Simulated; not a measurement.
Calculated electric field gradients for La2MgTiO6

The cell is a COD entry, ions relaxed with PBE at fixed cell.

Space group P2_1/c (No. 14); a = 5.5467, b = 5.5616, c = 9.6026 Å, β = 125.24°.

| site | Wyckoff | site symmetry | x | y | z |
| --- | --- | --- | --- | --- | --- |
| La | 4e | 1 | 0.7438 | 0.0339 | 0.7507 |
| Mg | 2c | -1 | 0.0000 | 0.0000 | 0.5000 |
| Ti | 2b | -1 | 0.5000 | 0.5000 | 0.5000 |
| O9 | 4e | 1 | 0.2623 | 0.2930 | 0.5416 |
| O13 | 4e | 1 | 0.3370 | 0.7814 | 0.5432 |
| O17 | 4e | 1 | 0.8234 | 0.4822 | 0.7434 |

One atom of each set is listed.

The numbers come from a DFT calculation (PBE, plane waves and PAW, scalar-relativistic, 420 eV cutoff, Γ-centred 5×4×3 k-points, Fermi–Dirac smearing 0.02 eV).

V_zz is the principal component of the electric field gradient with the largest magnitude, η = (V_xx − V_yy)/V_zz and C_Q = eQV_zz/h.

139La: I = 7/2, Q = 206.0 mb; ²⁵Mg: I = 5/2, Q = 199.4 mb; ⁴⁷Ti: I = 5/2, Q = 302.0 mb; O-17: I = 5/2, Q = -25.58 mb. Quadrupole moments are those of Pyykkö's year-2017 table.

(1) Which values are expected at the nuclei?

Results:

(1) 

```tsv
site	atoms	first shell	V_xx, V_yy, V_zz (10²¹ V/m²)	η	C_Q (MHz)
La	4	8 O at 2.39–2.79 Å; also 2 O at 3.11–3.19 Å	3.88, 7.64, -11.52	0.33	-57.4
Mg	2	6 O at 2.06 Å	0.013, 0.13, -0.15	0.82	-0.701
Ti	2	6 O at 1.96–1.97 Å	0.14, 0.54, -0.68	0.59	-4.99
O9	4	1 Ti at 1.96 Å, 1 Mg at 2.06 Å, 1 La at 2.42 Å; also 3 La at 2.66–3.33 Å	-0.33, -1.02, 1.35	0.51	-0.838
O13	4	1 Ti at 1.97 Å, 1 Mg at 2.06 Å, 1 La at 2.42 Å; also 3 La at 2.65–3.34 Å	-0.11, -1.19, 1.30	0.83	-0.806
O17	4	1 Ti at 1.96 Å, 1 Mg at 2.06 Å, 1 La at 2.39 Å; also 3 La at 2.54–3.19 Å	0.095, 0.75, -0.84	0.78	0.523
```

At this cell the principal stresses reach 5 GPa in size with PBE, which can matter for small gradients. Without spin–orbit coupling (the program notes it for La) the gradients can shift by some per cent, and by up to a factor of two, as the program warns.

The relaxation (6 steps) took 2.5 min of wall time (2.4 min of CPU time) and 0.94 GiB at its peak, on 1 thread of Intel Xeon Platinum 8488C (Sapphire Rapids) (x86_64; 16 cores open to the job, memory cap 3.0 GiB, no GPU), a shared host with a load of 0.1 a core.
